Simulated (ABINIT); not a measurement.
The system is TaC.

```xyz
2
Lattice="0.0000 2.2230 2.2230 2.2230 0.0000 2.2230 2.2230 2.2230 0.0000" Properties=species:S:1:pos:R:3 pbc="T T T"
Ta    0.0000    0.0000    0.0000
C     2.2230    2.2230    2.2230
```

Program: ABINIT 10.8.3 (patched build). Alike in all runs: task projected density of states; level PBE+U; potentials or basis JTH PAW PBE v2.0; no spin polarisation; cell as given; k mesh 10 × 10 × 10; cutoff (eV) 517; smearing fermi-dirac 0.05 eV.

Q: Order these runs on this cell by their pressure, lowest first.
A. U Ta d U = 2 eV
B. U Ta d U = 8 eV
C. U Ta d U = 0 eV
D. U Ta d U = 6 eV
E. U Ta d U = 4 eV

A: C (6.6 GPa), A (12.1 GPa), E (17.7 GPa), D (23.6 GPa), B (29.7 GPa).

Caveats: U without spin polarisation on a metal has little footing; the U is typed as a test and isn't derived for this compound; the pressure on the cell as given is tens of GPa (some runs).

Run times: 5 timed runs behind this (inputs of 2 atoms) needed 58 to 60 s of wall time each (median 59 s), on one thread of Arm Neoverse V2. Launch command: `abinit run.abi > log 2>&1`. The hosts were shared with other jobs.
